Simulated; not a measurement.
# In on a Si site in EuSi3Ni, calculated

Computed with a plane-wave PAW code (scalar-relativistic, PAW set soft_2): PBEsol, collinear spin, 420 eV cutoff, k-mesh 4×4×2 shifted by half a step.

The relaxed host crystal (no gap at this level of theory):

```
CELL_PARAMETERS angstrom
-2.04585 2.04585 4.72833
2.04585 -2.04585 4.72833
2.04585 2.04585 -4.72833
ATOMIC_POSITIONS crystal
Eu 0.98439 0.98439 0.00000
Ni 0.63623 0.63623 0.00000
Si 0.74053 0.24053 0.50000
Si 0.24053 0.74053 0.50000
Si 0.39832 0.39832 0.00000
```

Supercell of 20 atoms, rows of the matrix [[-1,1,0],[-1,-1,-2],[-1,-1,0]] times the cell vectors; In on a Si site at (0.741, 0.241, 0.500) in fractions of the cell above. Atoms are relaxed at the host's cell, from a start shaken by 0.05 Å near the defect.

Task: How does the lattice relax around the defect?

Result: Distances from the In atom (Å), by shell of the perfect crystal:

```csv
shell,perfect crystal,"relaxed, charge 0"
2 Ni,2.27,2.43
2 Si,2.53,2.66
```

```json
{"charge": "0", "moment of the cell (μB)": "26.92", "moment on In (μB)": "0.00", "gap of the cell on the mesh (eV)": "0.00"}
```

Formation energy of the neutral defect: 1.20 eV, taking atoms from and to the elements' standard states (no corrections for gases), so it belongs to those chemical potentials alone.

Relaxed cell at charge 0:

```
EuSi3Ni In_Si charge 0
1.0
     4.0917   -4.0917    0.0000
    -4.0917   -4.0917    0.0000
     0.0000    0.0000   -9.4567
Eu Ni In Si
4 4 1 11
Direct
  0.0015 0.9985 0.0105
  0.4980 0.9973 0.5224
  0.4993 0.5009 0.0104
  0.0028 0.5021 0.5224
  0.0208 0.9792 0.3706
  0.5003 0.9996 0.8601
  0.4799 0.5201 0.3707
  0.0005 0.4997 0.8601
  0.7503 0.2497 0.2657
  0.2504 0.2497 0.7584
  0.2505 0.7498 0.2522
  0.7506 0.7498 0.7584
  0.2503 0.2497 0.2626
  0.7505 0.2496 0.7584
  0.7503 0.7497 0.2627
  0.2503 0.7497 0.7595
  0.0003 0.9998 0.6038
  0.4949 0.9944 0.0925
  0.5006 0.4996 0.6040
  0.0058 0.5052 0.0925
```

Caveats: 4f shell without a U, which puts 4f levels too near the Fermi level; open f or d shells may hold a state above the lowest; small supercell, so energies and levels can be off by tenths of an eV; one random start near the defect, so other minima are possible.

Wall-clock times, where recorded: PBEsol single point (20 atoms), 3.7 s; PBEsol cell relaxation (5 atoms), 25 s; PBEsol relaxation (20 atoms), 81 s. They ran on 8 threads of AMD EPYC 9R45 (Zen 5). Launch command: `dft run input.yaml --threads 8 --pin off --max-ram 14336MiB --backend cpu --events-out ev --progress --plain --runs-dir out`. The times give a sense of scale, and aren't a controlled comparison. The machines were shared with other jobs. The program was a development build.
